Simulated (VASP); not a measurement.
## CsH: single point with PBE

Crystal: CsH.

```
CELL_PARAMETERS angstrom
3.40949 3.40949 0.00000
-3.40949 3.40949 0.00000
0.00000 0.00000 6.31368
ATOMIC_POSITIONS crystal
Cs 0.00000 0.00000 0.00000
Cs 0.50000 0.50000 0.50000
H 0.50000 0.50000 0.00000
H 0.00000 0.00000 0.50000
```

```yaml
Program: VASP 6.6.1
Task: single point
Functional: PBE
Potentials_or_basis: VASP PAW PBE potentials, release 64 (Cs_sv, H)
Cutoff: 520 eV
k_mesh: 6 × 6 × 4
Occupations: gaussian, width 0.02 eV
Spin: no spin polarisation
```

```yaml
Pressure: -0.6 GPa
Band_gap_on_the_k_mesh: 2.40 eV
```

Stress tensor (GPa, compression positive):
```
-0.96  0.00  0.00
 0.00 -0.96  0.00
 0.00  0.00  0.04
```

Levels at points of the mesh, in eV from the valence-band top:
```tsv
k point	band 7	band 8	band 9	band 10	band 11	band 12	band 13	band 14
(0.00, 0.00, 0.00)	-8.04	-7.97	-1.48	-0.86	3.24	5.10	5.10	5.19
(0.50, 0.00, 0.00)	-8.14	-8.14	-0.48	-0.48	3.27	3.27	4.39	4.39
(0.50, 0.50, 0.00)	-8.17	-8.17	-0.88	-0.88	3.45	3.45	5.03	5.03
(0.00, 0.00, 0.50)	-8.16	-8.16	-0.70	-0.70	4.02	4.02	4.43	4.43
(0.50, 0.00, 0.50)	-8.04	-8.04	0.00	0.00	2.40	2.40	4.54	4.54
(0.50, 0.50, 0.50)	-8.22	-8.22	-0.41	-0.41	4.10	4.10	4.10	4.10
```

It took 23 s on 1 thread of Intel(R) Xeon(R) 6975P-C (Granite Rapids), with other jobs on the host, peak memory 0.26 GiB.

Caveat: spin-orbit coupling is left out, which moves the levels of the heavy elements. A k mesh can miss the band edges.
